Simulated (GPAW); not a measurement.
The system is RbCdF3.

```xyz
5
Lattice="4.4250 0.0000 0.0000 0.0000 4.4250 0.0000 0.0000 0.0000 4.4250" Properties=species:S:1:pos:R:3 pbc="T T T"
Cd    2.2125    2.2125    2.2125
Rb    0.0000    0.0000    0.0000
F     2.2125    2.2125    0.0000
F     2.2125    0.0000    2.2125
F     0.0000    2.2125    2.2125
```

The cell comes from a database or a generator and needn't be the stable form of this composition.

| Property | Result |
| --- | --- |
| Program | GPAW 26.7.0 |
| Task | relaxation of cell and atoms |
| Functional | PBE |
| Potentials or basis | GPAW PAW data sets (gpaw-data 1.2.1) |
| Cutoff | 800 eV |
| Basis | pw |
| k mesh | 5 × 5 × 5 |
| Occupations | fermi-dirac, width 0.05 eV |
| Spin | no spin polarisation |

At the start: pressure 1.6 GPa; volume 17.33 Å³/atom.

Where does the relaxation end?

Over 3 steps the energy falls by 5.4 meV/atom and the volume is 17.77 Å³/atom (+2.6 %); space group Pm-3m (No. 221, to 0.05 Å).

The path:
```csv
step,energy change (eV),largest force (eV/Å),pressure (GPa),volume (Å³)
1,0.0000,0.0000,1.64,86.64
2,-0.0025,0.0000,1.54,86.78
3,-0.0269,0.0000,0.06,88.87
```

Final structure:
```
CELL_PARAMETERS angstrom
4.46249 0.00000 0.00000
0.00000 4.46249 0.00000
0.00000 0.00000 4.46249
ATOMIC_POSITIONS crystal
Cd 0.50000 0.50000 0.50000
Rb 0.00000 0.00000 0.00000
F 0.50000 0.50000 0.00000
F 0.50000 0.00000 0.50000
F 0.00000 0.50000 0.50000
```

Caveat: the real-space grid changes only in steps as the cell moves.

Timing: the PBE cell relaxation behind this (5 atoms in its input) took 70 s (wall time) on one thread of Arm Neoverse V2. The host was shared with other jobs, which can slow a run.
